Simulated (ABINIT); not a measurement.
Crystal: MoPt.

```
Pt Mo
1.0
     2.82147    0.00000    0.00000
    -1.41074    2.44347    0.00000
     0.00000    0.00000    4.52709
Pt Mo
1 1
Cartesian
  0.0000 1.6290 2.2635
  1.4107 0.8145 0.0000
```

The cell comes from a database or a generator and needn't be the stable form of this composition.

```yaml
Program: ABINIT 10.8.3 (patched build)
Task: relaxation of cell and atoms
Functional: r2SCAN
Potentials_or_basis: JTH PAW PBE v2.0
Cutoff: 517 eV
k_mesh: 9 × 9 × 5
Occupations: fermi-dirac, width 0.05 eV
Spin: no spin polarisation
```

At the start: pressure -4.9 GPa; volume 15.61 Å³/atom.

**Question.** How do energy, volume and symmetry change on relaxing?

**Answer.** Over 5 steps the energy falls by 4.3 meV/atom and the volume is 15.33 Å³/atom (-1.8 %); space group P-6m2 (No. 187, to 0.05 Å).

The path:
| step | energy change (eV) | largest force (eV/Å) | pressure (GPa) | volume (Å³) |
| --- | --- | --- | --- | --- |
| 1 | 0.0000 | 0.0000 | -4.93 | 31.21 |
| 2 | -0.0084 | 0.0000 | -0.79 | 30.74 |
| 3 | -0.0087 | 0.0000 | 0.02 | 30.65 |
| 4 | -0.0087 | 0.0000 | 0.02 | 30.65 |
| 5 | -0.0087 | 0.0000 | -0.01 | 30.65 |

Final structure:
```xyz
2
Lattice="2.8031 0.0000 0.0000 -1.4016 2.4276 0.0000 0.0000 0.0000 4.5048" Properties=species:S:1:pos:R:3 pbc="T T T"
Pt    0.0000    1.6184    2.2524
Mo    1.4016    0.8092    0.0000
```

Caveat: the PAW data sets were made with another functional, which shifts forces and pressure a little.

Run time: the r2SCAN cell relaxation behind this (2 atoms in its input) needed 4.9 min of wall time on one thread of Arm Neoverse V2. The command was `abinit run.abi > log 2>&1`. The host was shared with other jobs.
